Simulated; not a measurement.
Runs of the program on Zr2S4N. The cell holds a slab with vacuum, 14 atoms: a = 7.260 Å, b = 7.260 Å, c = 21.064 Å, α = 90.00°, β = 90.00°, γ = 120.00°.

| level | cutoff (eV) | gap on the mesh (eV) | largest force (eV/Å) | work function (eV) |
| --- | --- | --- | --- | --- |
| PBEsol | 420 | 0.88 | 3.48 | 5.73 |
| LDA | 420 | 0.83 | 3.50 | 5.94 |
| BLYP | 420 | 0.99 | 3.61 | 5.46 |
| revPBE | 420 | 0.98 | 3.54 | 5.59 |
| PBE | 420 | 0.95 | (a) | 5.69 |
| r2SCAN | 500 | 1.26 | 3.89 | (b) |
| RPBE | 420 | 1.00 | 3.54 | 5.59 |

Alike in all rows: task band structure; potentials or basis built-in PAW; no spin polarisation; cell N2 (tilted) over a bridge site of the (0 0 1) slab of ZrS2, cut from the database cell, not relaxed; k mesh 4 × 4 × 1; smearing fermi-dirac 0.05 eV.

Q: Estimate the missing entries.

A: (a) 3.52; (b) 5.82.

Caveats: the PAW data sets come from PBE, with cores solved anew for the run's functional, which leaves a small shift of forces and pressure (some runs); the potentials were made for another functional, which shifts forces and pressure (some runs).

A k mesh can miss the band edges, and the runs leave out spin-orbit coupling on Zr.

Not every run made on this cell is shown here.

Wall times with 14 atoms in the input: BLYP band structure, 67 s; RPBE band structure, 69 s; PBEsol band structure, 69 s; PBE band structure, 73 s; r2SCAN band structure, 2 min; LDA band structure, 2.4 min; revPBE band structure, 2.5 min. They ran on 4 threads of Arm Neoverse V2. Each time covers all that its run computed. The hosts were shared, and the program was a development build.
